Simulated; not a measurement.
Crystal: NbRu.

```
Ru Nb
1.0
     3.00000    0.00000    0.00000
     0.00000    3.00000    0.00000
     0.00000    0.00000    3.38000
Ru Nb
1 1
Direct
  0.50000 0.50000 0.50000
  0.00000 0.00000 0.00000
```

- Program: an electronic-structure code
- Task: relaxation of cell and atoms
- Functional: r2SCAN
- Potentials or basis: built-in PAW
- Cutoff: 500 eV (not typed: the program's choice for these potentials)
- k mesh: 9 × 9 × 8
- Occupations: fermi-dirac, width 0.05 eV
- Spin: no spin polarisation

At the start: volume 15.21 Å³/atom.

Task: How do energy, volume and symmetry change on relaxing?

Result: It ends after 5 steps and the volume is 15.78 Å³/atom (+3.7 %); space group P4/mmm (No. 123, to 0.05 Å).

Step by step:
| step | energy change (eV) | largest force (eV/Å) | volume (Å³) |
| --- | --- | --- | --- |
| 1 | 0.0000 | 0.0000 | 30.42 |
| 2 | -0.0371 | 0.0000 | 31.68 |
| 3 | -0.0379 | 0.0000 | 31.56 |
| 4 | -0.0379 | 0.0000 | 31.55 |
| 5 | -0.0387 | 0.0000 | 31.55 |

Final structure:
```yaml
crystal:
  lattice:
    - [3.05700, 0.00000, 0.00000]
    - [0.00000, 3.05700, 0.00000]
    - [0.00000, 0.00000, 3.37613]
  atoms:
    - { symbol: Ru, position: [0.50000, 0.50000, 0.50000] }
    - { symbol: Nb, position: [0.00000, 0.00000, 0.00000] }
```

Caveat: the plane-wave basis is chosen anew once the cell has moved, so the energies of steps on either side of that aren't comparable; the PAW data sets come from PBE, with cores solved anew for the run's functional, which leaves a small shift of forces and pressure.

Run time: the r2SCAN cell relaxation behind this (2 atoms in its input) needed 20 s of wall time on 2 threads of Arm Neoverse V2, with a peak memory of 0.42 GiB. Command: `dft run input.yaml --threads 2 --pin off --max-ram 5632MiB --backend cpu --events-out ev --progress --plain --runs-dir out`. The host was shared with other jobs. The program was a development build.
